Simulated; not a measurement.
Varying the input for MgRh

The reference input for the program (plane-wave DFT with PAW):

```yaml
crystal:
  lattice:
    - [3.0992, 0.0, 0.0]
    - [0.0, 3.0992, 0.0]
    - [0.0, 0.0, 3.0992]
  atoms:
    - { symbol: Mg, position: [0.0, 0.0, 0.0] }
    - { symbol: Rh, position: [0.5, 0.5, 0.5] }
basis:
  ecutwfc: 420
kpoints:
  mp_grid: { grid: [6, 6, 6] }
hamiltonian:
  xc: pbe
scf:
  occupations: { method: gaussian, width: 0.1 }
output:
  forces: true
  stress: true
  eigenvalues: true
```

Command:

```bash
dft run input.yaml --threads 1 --pin off --max-ram 1331MiB --backend cpu --events-out ev --progress --plain --runs-dir out
```

The run converges in 6 SCF iterations on 20 irreducible k-points: pressure 2.29 GPa, no gap.

Settings here are deliberately varied, not converged. Each trial's input is given as a difference from the reference's; energies are extrapolated to zero smearing where there is one, and pressure is positive in compression. Charged cells sit in a uniform background, and their pressures hang on that convention.

Problem. Trial 1:

```diff
 basis:
-  ecutwfc: 420
+  ecutwfc: "26 Ry"
 kpoints:
-  mp_grid: { grid: [6, 6, 6] }
+  mp_grid: { grid: [1, 1, 1], shift: [0.25, 0.25, 0.25] }
 hamiltonian:
-  xc: pbe
+  xc: pbesol
 scf:
+  n_extra_bands: 2
+  mixing:
+    algorithm: broyden
+    ndim: 20
+    preconditioner: kerker
+    globalisation: backtrack
+  max_iter: 50
```

What happens?

Solution. The run converges in 10 SCF iterations on 1 irreducible k-point: pressure -3.64 GPa, no gap. It warns that the cutoff lies under the recommended one, 420 eV for these potentials.

Problem. Trial 2 (volume scaled):

```diff
 crystal:
   lattice:
-    - [3.0992, 0.0, 0.0]
-    - [0.0, 3.0992, 0.0]
-    - [0.0, 0.0, 3.0992]
+    - [2.9642781608, 0.0, 0.0]
+    - [0.0, 2.9642781608, 0.0]
+    - [0.0, 0.0, 2.9642781608]
+total_charge: 0.5
 basis:
+  xc_grid: 3
 kpoints:
-  mp_grid: { grid: [6, 6, 6] }
+  mp_grid: { grid: [2, 1, 1] }
 hamiltonian:
-  xc: pbe
+  xc: revpbe
+  dispersion: d4
 scf:
+  mixing: { beta: 0.44, ndim: 1, preconditioner: kerker_dos }
+  max_iter: 79
 output:
+  dos: { projected: true }
```

How does this run end?

Solution. The run converges in 42 SCF iterations on 2 irreducible k-points: pressure 35.99 GPa (with the neutralising background of the charged cell), no gap. It warns that the mesh lowers the symmetry.

Problem. Trial 3:

```diff
 scf:
+  mixing: { ndim: 6, globalisation: backtrack }
+  initial_density: { chi_scale: 0, normalization: atom }
+  max_iter: 61
```

How does this run end?

Solution. The run converges in 7 SCF iterations on 20 irreducible k-points: the reference's energy to 0.01 meV per atom, pressure 2.29 GPa, no gap.

Problem. Trial 4:

```diff
 basis:
-  ecutwfc: 420
+  ecutwfc: "21 Ry"
```

What does the program give?

Solution. The run converges in 6 SCF iterations on 20 irreducible k-points: energy 185 meV per atom above the reference, pressure 1.73 GPa, no gap. It warns that the cutoff lies under the recommended one, 420 eV for these potentials.

Problem. Trial 5:

```diff
 basis:
-  ecutwfc: 420
+  ecutwfc: "15 Ha"
+  ecutrho_ratio: 3
 kpoints:
-  mp_grid: { grid: [6, 6, 6] }
+  mp_grid: { grid: [4, 4, 4] }
 scf:
-  occupations: { method: gaussian, width: 0.1 }
+  occupations: { method: cold, width: 0.77 }
+  mixing: { globalisation: backtrack, q_tf: 0.33 }
+  initial_density: { chi_scale: 0, normalization: atom }
+  convergence: { dr2_threshold: "1e-3 eV" }
+  max_iter: 98
+accuracy: medium
```

What does the program give?

Solution. The run converges in 5 SCF iterations on 10 irreducible k-points: energy 46.6 meV per atom below the reference (the smearing is far too wide for the extrapolation to zero width), pressure -0.62 GPa, no gap. It warns that the cutoff lies under the recommended one, 420 eV for these potentials; that the SCF threshold is loose for the forces; that the SCF threshold is loose for the stress.

Problem. Trial 6:

```diff
+total_charge: -0.5
 kpoints:
-  mp_grid: { grid: [6, 6, 6] }
+  mp_grid: { grid: [3, 4, 1] }
 hamiltonian:
+  hubbard: { sites: [{ species: Rh, l: d, u_eff: 1.3 }] }
+magnetization:
+  spin_polarized: true
+  initial_magnetization: 2.0
```

What happens?

Solution. The run converges in 60 SCF iterations on 6 irreducible k-points: pressure -9.09 GPa (with the neutralising background of the charged cell), no gap, cell moment 0.50 μB. It warns that the count of filled bands differs between k-points; that the mesh lowers the symmetry. Under a U the state reached may not be the lowest.

Wall-clock times with 2 atoms in the input: PBEsol single point, 1.2 s; PBE single point (4 runs), 1.3 to 1.9 s each; revPBE+D4 single point, 3.2 s; PBE+U single point, 15 s. They ran on one thread (processor not recorded). The times give a sense of scale, and aren't a controlled comparison. The program was a development build.
